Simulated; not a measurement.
# Calculated electric field gradients for ZnSeO4

The cell is a Materials Project structure (computed, not necessarily an observed phase), taken as it stands.

```yaml
crystal:
  lattice:
    - [9.06350, 0.00000, 0.00000]
    - [0.00000, 6.71517, 0.00000]
    - [0.00000, 0.00000, 4.91555]
  atoms:
    - { symbol: Zn, position: [0.00000, 0.00000, 0.00000] }
    - { symbol: Zn, position: [0.00000, 0.50000, 0.00000] }
    - { symbol: Zn, position: [0.50000, 0.00000, 0.50000] }
    - { symbol: Zn, position: [0.50000, 0.50000, 0.50000] }
    - { symbol: Se, position: [0.81907, 0.25000, 0.47088] }
    - { symbol: Se, position: [0.68093, 0.75000, 0.97088] }
    - { symbol: Se, position: [0.31907, 0.25000, 0.02912] }
    - { symbol: Se, position: [0.18093, 0.75000, 0.52912] }
    - { symbol: O, position: [0.87500, 0.04346, 0.32483] }
    - { symbol: O, position: [0.87601, 0.25000, 0.79212] }
    - { symbol: O, position: [0.87500, 0.45654, 0.32483] }
    - { symbol: O, position: [0.86538, 0.75000, 0.93368] }
    - { symbol: O, position: [0.63462, 0.25000, 0.43368] }
    - { symbol: O, position: [0.62399, 0.75000, 0.29212] }
    - { symbol: O, position: [0.62500, 0.95654, 0.82483] }
    - { symbol: O, position: [0.62500, 0.54346, 0.82483] }
    - { symbol: O, position: [0.37500, 0.04346, 0.17517] }
    - { symbol: O, position: [0.37601, 0.25000, 0.70788] }
    - { symbol: O, position: [0.37500, 0.45654, 0.17517] }
    - { symbol: O, position: [0.36538, 0.75000, 0.56632] }
    - { symbol: O, position: [0.13462, 0.25000, 0.06632] }
    - { symbol: O, position: [0.12500, 0.54346, 0.67517] }
    - { symbol: O, position: [0.12399, 0.75000, 0.20788] }
    - { symbol: O, position: [0.12500, 0.95654, 0.67517] }
```

Atom numbers follow the list; atoms alike are taken as one site, whose name carries the number of the first.

Computed with an electronic-structure code: DFT, r2SCAN, plane waves and PAW, scalar-relativistic, 500 eV cutoff, Γ-centred 3×3×4 k-points, Fermi–Dirac smearing 0.02 eV.

C_Q = eQV_zz/h, which is 24.18 MHz for Q = 1 b and V_zz = 10²¹ V/m²; η = (V_xx − V_yy)/V_zz. Directions are in the Cartesian axes of the cell vectors above, for the atom listed; none is given where the gradient is under 0.02 or η is above 0.95.

Problem. What field gradients does the calculation give at each kind of site?

Solution. 

| site | first atom | first shell | V_zz (10²¹ V/m²) | η | direction of V_zz (x, y, z) |
| --- | --- | --- | --- | --- | --- |
| Zn | 1 | 6 O at 1.98–2.26 Å | 6.17 | 0.91 | 0.63 -0.52 0.58 |
| Se | 5 | 4 O at 1.64–1.68 Å | 1.84 | 0.86 | 0.99 0.00 0.13 |
| O9 | 9 | 1 Se at 1.64 Å, 1 Zn at 1.98 Å, angle 131° | 18.08 | 0.30 | -0.33 0.81 0.48 |
| O10 | 10 | 1 Se at 1.66 Å, 2 Zn at 2.26 Å | 18.48 | 0.21 | 0.38 0.00 0.93 |
| O12 | 12 | 1 Se at 1.68 Å, 2 Zn at 2.10 Å | 17.63 | 0.36 | 0.99 0.00 -0.15 |

At O10 and O12 V_zz points along its shortest bond, to Se (within 5°) in each case. At O9 V_zz points along the shorter of its two bonds, to Se (within 4°).

The largest force is 0.3 eV/Å, so the atoms aren't at the calculated equilibrium and relaxing them would move these values. With these PAW files V_zz is typically within 2 to 3 % of all-electron values, but misses above 10 % occur on Zn.

The run took 1.9 min of wall time (1.9 min of CPU time) and 1.3 GiB at its peak, on 1 thread of Arm Neoverse V1 (aarch64; 8 cores open to the job, memory cap 2.5 GiB, no GPU), a shared host with a load of 0.4 a core.
